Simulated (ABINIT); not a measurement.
# SnS (Fm-3m) in ABINIT: settings compared

Aim: see how the results for SnS move with the level of theory and the settings. Levels: LDA, PBEsol. Tasks: single point, relaxation of cell and atoms.

All numbers are computed with ABINIT 10.8.3 (patched build); they aren't measurements. Logs are shortened: lines on timing, memory, paths and dates and some standing lists are left out, and cuts for length are marked. The log counts tension as positive stress, the text compression.

### Step 1. The crystal as given

The structure is cubic, space group Fm-3m (No. 225). Conventional cell: a = 5.800 Å, b = 5.800 Å, c = 5.800 Å, α = 90.00°, β = 90.00°, γ = 90.00°. Sn (site symmetry m-3m) is surrounded by 6 S at 2.90 Å. S (site symmetry m-3m) is surrounded by 6 Sn at 2.90 Å.

Measurements of this composition are mostly on another form, of space group No. 62.

### Step 2. Single point, LDA

The input, run.abi:

```
# Pseudopotentials
pp_dirpath "./"
pseudos "Sn.upf, S.upf"

# Structure
acell 3*1.0
rprim
     0.0000000000     5.4802057614     5.4802057614
     5.4802057614     0.0000000000     5.4802057614
     5.4802057614     5.4802057614     0.0000000000
ntypat 2
znucl 50 16
natom 2
typat 1 2
xred
     0.5000000000     0.5000000000     0.5000000000
     0.0000000000     0.0000000000     0.0000000000

# Plane-wave basis
ecut 979.609905 eV

# k points
kptopt 1
ngkpt 6 6 6
nshiftk 1
shiftk 0.0 0.0 0.0

# Exchange and correlation
ixc 7

# Bands and occupations
nband 14
occopt 3
tsmear 0.05 eV

# SCF cycle
nstep 100
tolvrs 1.0e-10

# Output
iomode 3
prtwf 0
prtden 0
prteig 0
prtebands 0
enunit 2
```

Potentials or basis: PseudoDojo NC SR LDA v0.4.1 standard.

The run is started by

```sh
$ abinit run.abi > log 2>&1
```

run.abo:

```text
.Version 10.8.3 of ABINIT
 Symmetries : space group Fm -3 m (#225); Bravais cF (face-center cubic)
================================================================================
 Values of the parameters that define the memory need of the present run
     intxc =       0    ionmov =       0      iscf =       7    lmnmax =       6
     lnmax =       6     mgfft =      45  mpssoang =       3    mqgrid =    3001
     natom =       2  nloc_mem =       1    nspden =       1   nspinor =       1
    nsppol =       1      nsym =      48    n1xccc =    2501    ntypat =       2
    occopt =       3   xclevel =       1
       mpw =        3428          nfft =       91125          nkpt =          16
================================================================================
================================================================================

--------------------------------------------------------------------------------
------------- Echo of variables that govern the present computation ------------
--------------------------------------------------------------------------------
 -outvars: echo values of preprocessed input variables --------
            acell      1.0000000000E+00  1.0000000000E+00  1.0000000000E+00 Bohr
              amu      1.18710000E+02  3.20660000E+01
             ecut      3.60000000E+01 Hartree
           enunit           2
              ixc           7
         kptrlatt        6    0    0      0    6    0      0    0    6
          kptrlen      4.65010879E+01
            natom           2
            nband          14
            ngfft          45      45      45
             nkpt          16
            nstep         100
             nsym          48
           ntypat           2
           occopt           3
           prtden           0
        prtebands           0
           prteig           0
            prtwf           0
            rprim      0.0000000000E+00  5.4802057614E+00  5.4802057614E+00
                       5.4802057614E+00  0.0000000000E+00  5.4802057614E+00
                       5.4802057614E+00  5.4802057614E+00  0.0000000000E+00
          spgroup         225
           tolvrs      1.00000000E-10
           tsmear      1.83746611E-03 Hartree
            typat      1  2
           xangst      2.8999999980E+00  2.8999999980E+00  2.8999999980E+00
                       0.0000000000E+00  0.0000000000E+00  0.0000000000E+00
            xcart      5.4802057614E+00  5.4802057614E+00  5.4802057614E+00
                       0.0000000000E+00  0.0000000000E+00  0.0000000000E+00
             xred      5.0000000000E-01  5.0000000000E-01  5.0000000000E-01
                       0.0000000000E+00  0.0000000000E+00  0.0000000000E+00
            znucl       50.00000   16.00000

================================================================================

 chkinp: Checking input parameters for consistency.

================================================================================
== DATASET  1 ==================================================================

--- !DatasetInfo
iteration_state: {dtset: 1, }
dimensions: {natom: 2, nkpt: 16, mband: 14, nsppol: 1, nspinor: 1, nspden: 1, mpw: 3428, }
cutoff_energies: {ecut:  36.0, pawecutdg:  -1.0, }
electrons: {nelect:   2.00000000E+01, charge:   0.00000000E+00, occopt:   3.00000000E+00, tsmear:   1.83746611E-03, }
meta: {optdriver: 0, ionmov: 0, optcell: 0, iscf: 7, paral_kgb: 0, }
...

 Exchange-correlation functional for the present dataset will be:
  LDA: Perdew-Wang 92 LSD fit to Ceperley-Alder data - ixc=7
  J.P.Perdew and Y.Wang, PRB 45, 13244 (1992)

 Real(R)+Recip(G) space primitive vectors, cartesian coordinates (Bohr,Bohr^-1):
 R(1)=  0.0000000  5.4802058  5.4802058  G(1)= -0.0912375  0.0912375  0.0912375
 R(2)=  5.4802058  0.0000000  5.4802058  G(2)=  0.0912375 -0.0912375  0.0912375
 R(3)=  5.4802058  5.4802058  0.0000000  G(3)=  0.0912375  0.0912375 -0.0912375
 Unit cell volume ucvol=  3.2917026E+02 bohr^3
 Angles (23,13,12)=  6.00000000E+01  6.00000000E+01  6.00000000E+01 degrees

 getcut: wavevector=  0.0000  0.0000  0.0000  ngfft=  45  45  45
         ecut(hartree)=     36.000   => boxcut(ratio)=   2.10196

--- Pseudopotential description ------------------------------------------------
- pspini: atom type   1  psp file is ./Sn.upf
12 -1012 2 -1 1608                            pspcod,pspxc,lmax,lloc,mmax
     nproj     2     2     2

- pspini: atom type   2  psp file is ./S.upf
12 -1012 2 -1 1132                            pspcod,pspxc,lmax,lloc,mmax
     nproj     2     2     2

   8.22544898E+02                                ecore*ucvol(ha*bohr**3)
--------------------------------------------------------------------------------

================================================================================

--- !BeginCycle
iteration_state: {dtset: 1, }
solver: {iscf: 7, nstep: 100, nline: 4, wfoptalg: 0, }
tolerances: {tolvrs: 1.00E-10, }
...

     iter   Etot(hartree)      deltaE(h)  residm     vres2
 ETOT  1  -89.485870535421    -8.949E+01 4.312E-01 1.676E+02
 ETOT  2  -89.662718692858    -1.768E-01 1.364E-01 4.991E+01
 ETOT  3  -89.669399443012    -6.681E-03 6.010E-03 3.054E-01
 ETOT  4  -89.669422567867    -2.312E-05 1.204E-04 4.674E-02
 ETOT  5  -89.669430538685    -7.971E-06 1.816E-04 9.828E-04
 ETOT  6  -89.669430735673    -1.970E-07 1.163E-04 2.922E-05
 ETOT  7  -89.669430739918    -4.245E-09 1.649E-04 8.688E-08
 ETOT  8  -89.669430739929    -1.111E-11 1.195E-04 9.277E-10
 ETOT  9  -89.669430739923     6.636E-12 1.392E-04 9.753E-11

 At SCF step    9       vres2   =  9.75E-11 < tolvrs=  1.00E-10 =>converged.

 Cartesian components of stress tensor (hartree/bohr^3)
  sigma(1 1)=  1.26108470E-04  sigma(3 2)=  0.00000000E+00
  sigma(2 2)=  1.26108470E-04  sigma(3 1)=  0.00000000E+00
  sigma(3 3)=  1.26108470E-04  sigma(2 1)=  0.00000000E+00

--- !ResultsGS
iteration_state: {dtset: 1, }
comment   : Summary of ground state results
lattice_vectors:
- [  0.0000000,   5.4802058,   5.4802058, ]
- [  5.4802058,   0.0000000,   5.4802058, ]
- [  5.4802058,   5.4802058,   0.0000000, ]
lattice_lengths: [   7.75018,    7.75018,    7.75018, ]
lattice_angles: [ 60.000,  60.000,  60.000, ] # degrees, (23, 13, 12)
lattice_volume:   3.2917026E+02
convergence: {deltae:  6.636E-12, res2:  9.753E-11, residm:  1.392E-04, diffor: null, }
etotal    :  -8.96694307E+01
entropy   :   0.00000000E+00
fermie    :   1.97155602E-01
cartesian_stress_tensor: # hartree/bohr^3
- [  1.26108470E-04,   0.00000000E+00,   0.00000000E+00, ]
- [  0.00000000E+00,   1.26108470E-04,   0.00000000E+00, ]
- [  0.00000000E+00,   0.00000000E+00,   1.26108470E-04, ]
pressure_GPa:  -3.7102E+00
xred      :
- [  5.0000E-01,   5.0000E-01,   5.0000E-01, Sn]
- [  0.0000E+00,   0.0000E+00,   0.0000E+00,  S]
cartesian_forces: # hartree/bohr
- [ -0.00000000E+00,  -0.00000000E+00,  -0.00000000E+00, ]
- [ -0.00000000E+00,  -0.00000000E+00,  -0.00000000E+00, ]
force_length_stats: {min:   0.00000000E+00, max:   0.00000000E+00, mean:   0.00000000E+00, }
...

 Integrated electronic density in atomic spheres:
 ------------------------------------------------
 Atom  Sphere_radius  Integrated_density
    1        2.00000         10.56047305
    2        2.00000          3.80717631
================================================================================

 ----iterations are completed or convergence reached----

 Mean square residual over all n,k,spin=   88.271E-08; max=  13.920E-05
 reduced coordinates (array xred) for    2 atoms
       0.500000000000      0.500000000000      0.500000000000
       0.000000000000      0.000000000000      0.000000000000
 rms dE/dt=  0.0000E+00; max dE/dt=  0.0000E+00; dE/dt below (all hartree)
    1       0.000000000000      0.000000000000      0.000000000000
    2       0.000000000000      0.000000000000      0.000000000000

 cartesian coordinates (angstrom) at end:
    1      2.89999999802481     2.89999999802481     2.89999999802481
    2      0.00000000000000     0.00000000000000     0.00000000000000

 cartesian forces (hartree/bohr) at end:
    1     -0.00000000000000    -0.00000000000000    -0.00000000000000
    2     -0.00000000000000    -0.00000000000000    -0.00000000000000
 frms,max,avg= 0.0000000E+00 0.0000000E+00   0.000E+00  0.000E+00  0.000E+00 h/b

 cartesian forces (eV/Angstrom) at end:
    1     -0.00000000000000    -0.00000000000000    -0.00000000000000
    2     -0.00000000000000    -0.00000000000000    -0.00000000000000
 frms,max,avg= 0.0000000E+00 0.0000000E+00   0.000E+00  0.000E+00  0.000E+00 e/A
 length scales=  1.000000000000  1.000000000000  1.000000000000 bohr
              =  0.529177210544  0.529177210544  0.529177210544 angstroms
 Fermi (or HOMO) energy (hartree) =   0.19716   Average Vxc (hartree)=  -0.37964
 Eigenvalues (hartree) for nkpt=  16  k points:
 kpt#   1, nband= 14, wtk=  0.00463, kpt=  0.0000  0.0000  0.0000 (reduced coord)
  -0.60206   -0.60206   -0.60206   -0.60191   -0.60191   -0.32521    0.00649    0.09431
   0.09431    0.09431    0.36096    0.36096    0.36096    0.40560
      occupation numbers for kpt#   1
   2.00000    2.00000    2.00000    2.00000    2.00000    2.00000    2.00000    2.00000
   2.00000    2.00000    0.00000    0.00000    0.00000    0.00000
 prteigrs : prtvol=0 or 1, do not print more k-points.

 Fermi (or HOMO) energy (eV) =   5.36488   Average Vxc (eV)= -10.33062
 Eigenvalues (   eV  ) for nkpt=  16  k points:
 kpt#   1, nband= 14, wtk=  0.00463, kpt=  0.0000  0.0000  0.0000 (reduced coord)
 -16.38297  -16.38297  -16.38297  -16.37885  -16.37885   -8.84935    0.17670    2.56625
   2.56625    2.56625    9.82217    9.82217    9.82217   11.03684
 prteigrs : prtvol=0 or 1, do not print more k-points.

--- !EnergyTerms
iteration_state     : {dtset: 1, }
comment             : Components of total free energy in Hartree
kinetic             :  5.06490983830169E+01
hartree             :  1.97457235353456E+01
xc                  : -2.48388554142825E+01
Ewald energy        : -5.68757442754425E+01
psp_core            :  2.49884329912487E+00
local_psp           : -6.01072774744519E+01
non_local_psp       : -2.07412173782160E+01
internal            : -8.96694293249054E+01
'-kT*entropy'       : -1.41501738637621E-06
total_energy        : -8.96694307399228E+01
total_energy_eV     : -2.44002951432128E+03
band_energy         : -6.26159241204373E+00
...

 Cartesian components of stress tensor (hartree/bohr^3)
  sigma(1 1)=  1.26108470E-04  sigma(3 2)=  0.00000000E+00
  sigma(2 2)=  1.26108470E-04  sigma(3 1)=  0.00000000E+00
  sigma(3 3)=  1.26108470E-04  sigma(2 1)=  0.00000000E+00

-Cartesian components of stress tensor (GPa)         [Pressure= -3.7102E+00 GPa]
- sigma(1 1)=  3.71023929E+00  sigma(3 2)=  0.00000000E+00
- sigma(2 2)=  3.71023929E+00  sigma(3 1)=  0.00000000E+00
- sigma(3 3)=  3.71023929E+00  sigma(2 1)=  0.00000000E+00

== END DATASET(S) ==============================================================
================================================================================

 -outvars: echo values of variables after computation  --------
            acell      1.0000000000E+00  1.0000000000E+00  1.0000000000E+00 Bohr
           etotal     -8.9669430740E+01
            fcart     -0.0000000000E+00 -0.0000000000E+00 -0.0000000000E+00
                      -0.0000000000E+00 -0.0000000000E+00 -0.0000000000E+00
            rprim      0.0000000000E+00  5.4802057614E+00  5.4802057614E+00
                       5.4802057614E+00  0.0000000000E+00  5.4802057614E+00
                       5.4802057614E+00  5.4802057614E+00  0.0000000000E+00
           strten      1.2610847009E-04  1.2610847009E-04  1.2610847009E-04
                       0.0000000000E+00  0.0000000000E+00  0.0000000000E+00
           xangst      2.8999999980E+00  2.8999999980E+00  2.8999999980E+00
                       0.0000000000E+00  0.0000000000E+00  0.0000000000E+00
             xred      5.0000000000E-01  5.0000000000E-01  5.0000000000E-01
                       0.0000000000E+00  0.0000000000E+00  0.0000000000E+00
 Calculation completed.
```

It took 23 s on 1 thread of Arm Neoverse V2, shared host; peak memory 0.08 GiB.

What came out:

```yaml
Free_energy: -2440.0295 eV
Pressure: -3.7 GPa
Band_gap_on_the_k_mesh: 0.66 eV, direct
Valence_electrons_inside_the_program's_atomic_spheres: Sn 10.56; S 3.81
```

Caveat: spin-orbit coupling is left out, which moves the levels of the heavy elements.

### Step 3. Single point, PBEsol

The input, run.abi:

```
# Pseudopotentials
pp_dirpath "./"
pseudos "Sn.upf, S.upf"

# Structure
acell 7.7501813124 7.7501813124 7.7501813124
rprim
     0.0000000000     0.7071067812     0.7071067812
     0.7071067812     0.0000000000     0.7071067812
     0.7071067812     0.7071067812     0.0000000000
ntypat 2
znucl 50 16
natom 2
typat 1 2
xcart
     5.4802057614     5.4802057614     5.4802057614
     0.0000000000     0.0000000000     0.0000000000

# Plane-wave basis
ecut 32.0

# k points
kptopt 1
ngkpt 6 6 6
nshiftk 1
shiftk 0.0 0.0 0.0

# Exchange and correlation
ixc -116133

# Bands and occupations
nband 14
occopt 3
tsmear 0.05 eV

# SCF cycle
nstep 100
tolvrs 1.0e-10

# Output
iomode 3
prtwf 0
prtden 0
prteig 0
prtebands 0
enunit 1
prtvol 2
```

Potentials or basis: PseudoDojo NC SR PBEsol v0.4.1 standard.

The run is started by

```sh
$ abinit run.abi > log 2>&1
```

Wall time 17 s (1 thread of Arm Neoverse V2, shared host); peak memory 0.08 GiB.

It converged, with:

```yaml
Free_energy: -2440.3135 eV
Pressure: -2.9 GPa
Band_gap_on_the_k_mesh: 0.71 eV, direct
Valence_electrons_inside_the_program's_atomic_spheres: Sn 10.53; S 3.82
```

Levels at points of the mesh, in eV from the valence-band top:
```csv
k point,band 8,band 9,band 10,band 11,band 12,band 13
"(0.00, 0.00, 0.00)",-2.51,-2.51,-2.51,4.86,4.86,4.86
"(0.50, 0.00, 0.00)",-2.30,-2.30,0.00,0.71,1.47,1.47
"(0.50, 0.50, 0.00)",-5.82,-3.92,-3.92,2.97,5.50,5.50
```

Caveat: spin-orbit coupling is left out, which moves the levels of the heavy elements. A k mesh can miss the band edges.

### Step 4. Relaxation of cell and atoms, PBEsol

The input, run.abi:

```
# Pseudopotentials
pp_dirpath "./"
pseudos "Sn.upf, S.upf"

# Structure
acell 4.1012193309 4.1012193309 4.1012193309 Angstrom
rprim
     0.0000000000     0.7071067812     0.7071067812
     0.7071067812     0.0000000000     0.7071067812
     0.7071067812     0.7071067812     0.0000000000
ntypat 2
znucl 50 16
natom 2
typat 1 2
chkprim 0
chksymtnons 0
tolsym 1.0e-6
xred
            1/2            1/2            1/2
            0.0            0.0            0.0

# Plane-wave basis
ecut 979.609905 eV
ecutsm 0.5

# k points
kptopt 1
ngkpt 6 6 6
nshiftk 1
shiftk 0.0 0.0 0.0

# Exchange and correlation
ixc -116133

# Bands and occupations
nband 14
occopt 3
tsmear 0.05 eV

# SCF cycle
nstep 80
tolvrs 1.0e-12

# Output
iomode 3
prteig 0
prtebands 0
prtwf 0
prtden 0

# Relaxation
ionmov 2
optcell 2
ntime 50
tolmxf 2.0e-5
dilatmx 1.08
```

The run is started by

```sh
$ abinit run.abi > log 2>&1
```

It took 1.9 min on 1 thread of Arm Neoverse V2, shared host; peak memory 0.1 GiB.

Results (log left out):

| Quantity | Value |
| --- | --- |
| Free energy | -2440.3379 eV |
| Relaxed volume | 23.51 Å³/atom |
| Relaxed cell | a = 4.051 Å, b = 4.051 Å, c = 4.051 Å, α = 60.00°, β = 60.00°, γ = 60.00° |
| Space group after relaxing (to 0.05 Å) | Fm-3m (No. 225) |
| Energy gained by relaxing | 6.0 meV/atom |
| Ionic steps | 4 |
| Pressure after relaxing | 0.0 GPa |
| Band gap on the k mesh | 0.89 eV, direct |

Step by step:
```tsv
step	energy change (eV)	largest force (eV/Å)	pressure (GPa)	volume (Å³)
1	0.0000	0.0000	-2.11	48.78
2	-0.0038	0.0000	-1.76	48.46
3	-0.0119	0.0000	0.08	46.95
4	-0.0119	0.0000	0.00	47.02
```

Final structure:
```
Sn S
1.0
     0.00000    2.86474    2.86474
     2.86474    0.00000    2.86474
     2.86474    2.86474    0.00000
Sn S
1 1
Direct
  0.50000 0.50000 0.50000
  0.00000 0.00000 0.00000
```

Caveat: spin-orbit coupling is left out, which moves the levels of the heavy elements. A k mesh can miss the band edges.

### Step 5. The runs side by side

```tsv
task	level	potentials or basis	cell	cutoff (eV)	cell freedom (optcell)	optimiser (ionmov)	cutoff smearing ecutsm (Ha)	force stop (Ha/bohr)	gap on the mesh (eV)	pressure (GPa)
single point	LDA	PseudoDojo NC SR LDA v0.4.1 standard	as given	980	-	-	-	-	0.66	-3.7
single point	PBEsol	PseudoDojo NC SR PBEsol v0.4.1 standard	as given	871	-	-	-	-	0.71	-2.9
relaxation of cell and atoms	PBEsol	PseudoDojo NC SR PBEsol v0.4.1 standard	relaxed	980	2	2	0.5	2e-05	0.89	0.0
```

Alike in all rows: no spin polarisation; k mesh 6 × 6 × 6; smearing fermi-dirac 0.05 eV.

Caveats: spin-orbit coupling is left out, which moves the levels of the heavy elements.

Absolute energies hang on the potentials; compare differences alone.
